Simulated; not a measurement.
# MgO2H2 (P-3m1) from LDA to hybrids

All numbers come from an electronic-structure code. (Simulation; spin polarisation is off.)

Structure: MgO2H2 (started from an entry of an open crystallographic database) with hydrogen sites as listed, at its r2SCAN+rVV10 minimum. Mg is surrounded by 6 O at 2.09 Å; H is surrounded by 1 O at 0.96 Å; O is surrounded by 1 H at 0.96 Å and 3 Mg at 2.09 Å.

Space group P-3m1 (No. 164). a = 3.134 Å, b = 3.134 Å, c = 4.613 Å, α = 90.00°, β = 90.00°, γ = 120.00°
```tsv
atom	site	symmetry	x	y	z
Mg	1a	-3m.	0.0000	0.0000	0.0000
H	2d	3m.	0.3333	0.6667	0.4333
O	2d	3m.	0.3333	0.6667	0.2249
```

Relaxed lattice by functional, symmetry kept:
```csv
functional,k mesh,a (Å),c (Å),volume (Å³/atom)
PBE-D3(BJ),12×12×6,3.159,4.612,7.97
r2SCAN+rVV10,12×12×6,3.134,4.613,7.85
```

Band edges at fixed r2SCAN+rVV10 geometry:
```tsv
level	k mesh	gap (eV)	kind	edges	least direct gap (eV)
LDA	12×12×6	4.34	direct	Γ	4.34
PBE	12×12×6	4.60	direct	Γ	4.60
r2SCAN	12×12×6	5.32	direct	Γ	5.32
HSE06	6×6×4	6.45	direct	Γ	6.45
DDH-PBE0	6×6×4	8.54	direct	Γ	8.54
PBE0	6×6×4	7.19	direct	Γ	7.19
LC-ωPBE	6×6×4 alone	12.12	direct	Γ	12.12
G0W0@PBE (117 empty bands, 120 eV, 6×6×4)	6×6×4	7.37	–	Γ (mesh)	–
```
PBE: smearing of 0.02 eV; the others have fixed occupations.
Wave cutoffs: 420 eV, 500 eV (r2SCAN).
A mesh marked alone had no extra points solved.
The G0W0 gap is PBE's gap over the path plus the quasiparticle shift read on the mesh. G0W0 values are finite-basis, finite-mesh values.

The HSE06 gap is direct at Γ: 6.45 eV.

r2SCAN covers 39 % of the step from PBE to HSE06. Among these functionals the gap stays direct.

r2SCAN (ground state on 9×9×4): The electronic dielectric tensor ε∞ is 2.52 along x and y, 2.53 along z. Born charges, averaged over directions: Mg +2.03, H +0.41, O -1.42 e. The program notes that the ground state's band table doesn't vouch for all the bands that the response reads. PBE (ground state on 9×9×4): The clamped-ion dielectric constant comes out as 2.66 along x and y, 2.63 along z. Born charges, averaged over directions: Mg +2.03, H +0.41, O -1.42 e. The program notes that the ground state's band table doesn't vouch for all the bands that the response reads.

The meshes of the hybrids are coarse, so their gaps aren't converged to the digits shown.
